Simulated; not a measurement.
Input and command of a plane-wave DFT calculation:

```yaml
crystal:
  lattice:
    - [4.4590581145, 0.0, 0.0]
    - [-2.2295290572, 3.8616576041, 0.0]
    - [0.0, 0.0, 5.3880943787]
  atoms:
    - { symbol: Co, position: [0.3333333333, 0.6666666667, 0.75], spin: 3.0 }
    - { symbol: Co, position: [0.6666666667, 0.3333333333, 0.25], spin: 3.0 }
    - { symbol: Co, position: [0.0, 0.0, 0.0], spin: 3.0 }
    - { symbol: Co, position: [0.0, 0.0, 0.5], spin: 3.0 }
    - { symbol: Ti, position: [0.3333333333, 0.6666666667, 0.25] }
    - { symbol: Ti, position: [0.6666666667, 0.3333333333, 0.75] }
basis:
  ecutwfc: 420
kpoints:
  mp_grid: { grid: [6, 6, 4] }
hamiltonian:
  xc: pbe
scf:
  occupations: { method: gaussian, width: 0.1 }
  lower_state_search: "off"
output:
  forces: true
  stress: true
  eigenvalues: true
  populations: true
magnetization:
  spin_polarized: true
```

```bash
dft run input.yaml --threads 1 --pin off --max-ram 2560MiB --backend cpu --events-out ev --progress --plain --runs-dir out
```

Processor: Arm Neoverse V2, 1 thread, on a host shared with other jobs.

Problem. How long does it run, and how much memory does it take?

Solution. About 30 s on 1 thread of Arm Neoverse V2 (shared host), peak memory 0.48 GiB. It solves 63 bands at 21 k points (the mesh reduced by the symmetry that the task leaves, which can be less than the crystal's) with about 1849 plane waves, in 26 SCF iterations.
